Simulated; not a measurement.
Input and command of a calculation (plane waves; scalar-relativistic PAW potentials unless the input names others):

```yaml
crystal:
  lattice:
    - [2.98611099, 0.0, 0.0]
    - [0.0, 2.98611099, 0.0]
    - [0.0, 0.0, 3.1055554296]
  atoms:
    - { symbol: Ti, position: [0.0, 0.0, 0.0], spin: 2.0 }
    - { symbol: Co, position: [0.5, 0.5, 0.5], spin: 0.4 }
basis:
  ecutwfc: 420
kpoints:
  mp_grid: { grid: [16, 16, 16] }
hamiltonian:
  xc: pbesol
scf:
  occupations: { method: gaussian, width: 0.15 }
  max_iter: 60
output:
  forces: true
  eigenvalues: true
  stress: true
```

```bash
dft run input.yaml --threads 1 --pin off --max-ram 2560MiB --backend cpu --events-out ev --progress --plain --runs-dir out
```

Q: What will the program do with this input?

A: The program refuses it, because of a moment without spin polarisation (magnetization: {"spin_polarized": true} → not typed; crystal.atoms[0].spin: not typed → 2.0). With the sound run's settings it is accepted.

Abridged log:
```
Error: inconsistent input (magnetization.spin_polarized): false but per-atom `spin:`, `per_species`, `initial_magnetization`, `magnetic_field`, or `spin_locking` is set
```